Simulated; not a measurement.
The system is WS2, a slab with vacuum.

```
W S
1.0
     3.18352    0.00000    0.00000
    -1.59176    2.75701    0.00000
     0.00000    0.00000   16.95058
W S
1 2
Cartesian
  0.0000 0.0000 0.0000
  0.0000 1.8380 1.5595
  0.0000 1.8380 15.3911
```

Base run:

| Item | Value |
| --- | --- |
| Program | unnamed code |
| Functional | r2SCAN |
| Potentials or basis | all-electron LAPW, scalar-relativistic |
| Cutoff | 259 eV (chosen from the basis error) |
| Basis error allowed | 0.002 eV/atom |
| k mesh | 10 × 10 × 2 |
| Occupations | fermi-dirac, width 0.05 eV |
| Spin | no spin polarisation |

Its results: band gap on the k mesh 2.09 eV, indirect (least direct gap 2.28 eV); largest force 0.021 eV/Å.

The run is repeated on the same cell with these changes: functional from r2SCAN to PBEsol. What comes out?

Band gap on the k mesh 1.99 eV, indirect (least direct gap 2.15 eV); largest force 0.124 eV/Å.

r2SCAN gives the wider gap, since meta-GGAs in the generalised Kohn-Sham scheme recover part of the derivative discontinuity.

Caveats: spin-orbit coupling is left out, which moves the levels of the heavy elements.

A k mesh can miss the band edges.

Wall times with 3 atoms in the input: PBEsol band structure, 52 s; r2SCAN band structure, 60 s. They ran on 2 threads of Arm Neoverse V2. Launch command: `dft run input.yaml --threads 2 --pin off --max-ram 8192MiB --backend cpu --events-out ev --progress --plain --runs-dir out`. Each time covers all that its run computed. The hosts were shared, and the program was a development build.
